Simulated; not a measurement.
A crystal relaxed with r2SCAN in a PAW code has space group R-3m:H (No. 166) and a = 3.157 Å, c = 16.185 Å.

```tsv
atom	site	x	y	z
Na	3b	0.6667	0.3333	0.8333
Sc	3a	0.0000	0.0000	0.0000
Xx	6c	0.3333	0.6667	0.9318
```

With r2SCAN the valence top lies at Γ and the conduction bottom at F, 4.59 eV higher; the smallest vertical gap, at k = (0.100, -1/2, -1/2), is 5.26 eV. HSE06 gives an indirect gap of 5.83 eV, from Γ to F; the least direct gap is 6.55 eV at F. The PBE gap is indirect, 4.07 eV (Γ to F), below the direct gap of 4.73 eV at F. Meshes: r2SCAN 10×10×10, HSE06 6×6×6, PBE 10×10×10. r2SCAN's ε∞ is 3.9 along x and y, 2.9 along z.

Question: Which element is Xx?
A. Te
B. S
C. O
D. Se

Answer: C. Xx is O: NaScO2 (started from an entry of an open crystallographic database). Around Na lie 6 O at 2.42 Å; around Sc lie 6 O at 2.13 Å; around O lie 3 Sc at 2.13 Å and 3 Na at 2.42 Å.

Spin-unpolarised throughout; all numbers are computed.

Coordinates of k points refer to the reciprocal vectors of the primitive cell of the runs.

Cost: 8 timed runs behind this (inputs of 4 atoms) took 3.7 s to 2.9 min of wall time each (median 13 s), on 2 threads (processor not recorded). Among them: PBE band structure, 4.2 s; r2SCAN single point, 6.6 s; r2SCAN relaxation, 15 s; HSE06 single point, 2.1 min. Each time covers all that its run computed. The program was a development build.
